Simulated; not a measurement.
# Random displacements in BiF$_{3}$

Theory: DFT PBE+D3(BJ), scalar-relativistic, plane waves, PAW. Cutoff 420 eV, Γ-centred 8×8×8 k-points, Gaussian smearing of 0.05 eV. Spin–orbit coupling is left out, which matters for the heavy elements here. No spin polarisation. Energies are free energies at this smearing, counted from the undisturbed cell; pressure is positive in compression.

The starting cell (relaxed at this level):

```
Bi F
1.0
     0.00000    2.87537    2.87537
     2.87537    0.00000    2.87537
     2.87537    2.87537    0.00000
Bi F
1 3
Direct
  0.00000 0.00000 0.00000
  0.50000 0.50000 0.50000
  0.25000 0.25000 0.25000
  0.75000 0.75000 0.75000
```

The atoms are displaced (Å, in the unstrained cell):

```tsv
atom	ux	uy	uz
Bi1	-0.152	0.084	-0.039
F2	0.044	-0.089	0.094
F3	0.155	0.030	-0.097
F4	-0.048	-0.025	0.042
```

The cell is not strained.

(1) What are the energy change, the stress and the forces?

## Answers

(1) ΔE = 19.2 meV/atom; stress (xx, yy, zz, yz, xz, xy; compression positive) (3.27, 3.26, 3.15, 0.84, 0.69, -2.24) GPa; gap on the mesh 4.25 eV.
```
atom Fx (eV/Å) Fy Fz
 Bi1      -0.29   0.46  -0.34
  F2       0.42  -0.03  -0.28
  F3      -0.77  -0.47   0.83
  F4       0.64   0.04  -0.21
```

Cost: 1 run of about 0.34 core-minutes, on Arm Neoverse V2 (shared hosts).